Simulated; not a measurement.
Run times of several calculations on ZrO₂

Cell: 12 atoms, space group Pnma, a = 10.374 Å, b = 3.475 Å, c = 3.793 Å, α = 90.00°, β = 90.00°, γ = 90.00°.

All runs are DFT with the program on 1 thread of AMD EPYC 9R14 (Zen 4) (x86_64; 16 cores open to the job, memory cap 3.0 GiB, no GPU), a shared host.

(1) Rank the runs by wall time, shortest first.
A. single point, PBE with spin–orbit coupling, gradients read without the response of the cores, 420 eV, 3×7×6 k-points, smearing 0.02 eV
B. single point, PBE, gradients read without the response of the cores, 420 eV, 3×7×6 k-points, smearing 0.02 eV
C. single point, r2SCAN, gradients read without the response of the cores, 500 eV, 3×7×6 k-points, smearing 0.02 eV

Answers

(1) B (12 s, 0.54 GiB), C (26 s, 0.84 GiB), A (89 s, 1.2 GiB).
